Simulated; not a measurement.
SCF questions for HgTe

We look at HgTe: a measured crystal structure (space group F-43m), with 2 atoms per cell. Source: COD entry 1010949; the sample's temperature and pressure aren't taken into account, and it need not be the stable phase.

```
Hg Te
1.0
     0.00000    3.18000    3.18000
     3.18000    0.00000    3.18000
     3.18000    3.18000    0.00000
Hg Te
1 1
Direct
  0.00000 0.00000 0.00000
  0.75000 0.75000 0.75000
```

Site labels below count the atoms in this order, from 1.

Method: DFT, PBE, PAW, plane waves, scalar-relativistic.

| Setting | Value |
| --- | --- |
| Plane-wave cutoff | 420 eV |
| k-point mesh | 6×6×6 (Γ-centred) |
| Occupations | Gaussian smearing, 0.02 eV |
| Valence electrons | 36 |
| Spin | off |

The starting density is a sum of atomic densities corrected by a trained network, so it is already close to self-consistency.

Default run: converged in 6 iterations, with no gap on the k-mesh. The search for lower states is off, and runs that name a mixer don't switch to direct minimisation.

Task: What happens with Methfessel–Paxton smearing, width 0.3 eV (limit 80 iterations)?

Result: Converged in 5 iterations: free energy shifted by +0.2 meV/atom, zero-width estimate shifted by -0.2 meV/atom.

Task: What happens with one k-point (Gamma), no switch to direct minimisation (limit 80 iterations)?

Result: Converged in 31 iterations: free energy shifted by +6475 meV/atom, pressure 62.8 GPa against 6.6.

Task: What happens with MSR1 mixing, preconditioner Kerker (limit 80 iterations)?

Result: Converged in 7 iterations: the same free energy.

Task: Rank these settings by the iterations they needed, fewest first.
A. Anderson, β 0.5, history 8, no preconditioner
B. MSR1 mixing, preconditioner Kerker
C. Broyden, β 0.5, preconditioner local Kerker

Result: A (5), C (6), B (7).

Cost: 6 timed runs behind this (inputs of 2 atoms) took 0.63 to 0.97 s of wall time each (median 0.73 s), on 2 threads of Intel Xeon 6975P-C (Granite Rapids). Launch command: `dft run input.yaml --threads 2 --pin off --max-ram 5120MiB --backend cpu --events-out ev --progress --plain --runs-dir out`. The hosts were shared, so the times are rough. The program was a development build.
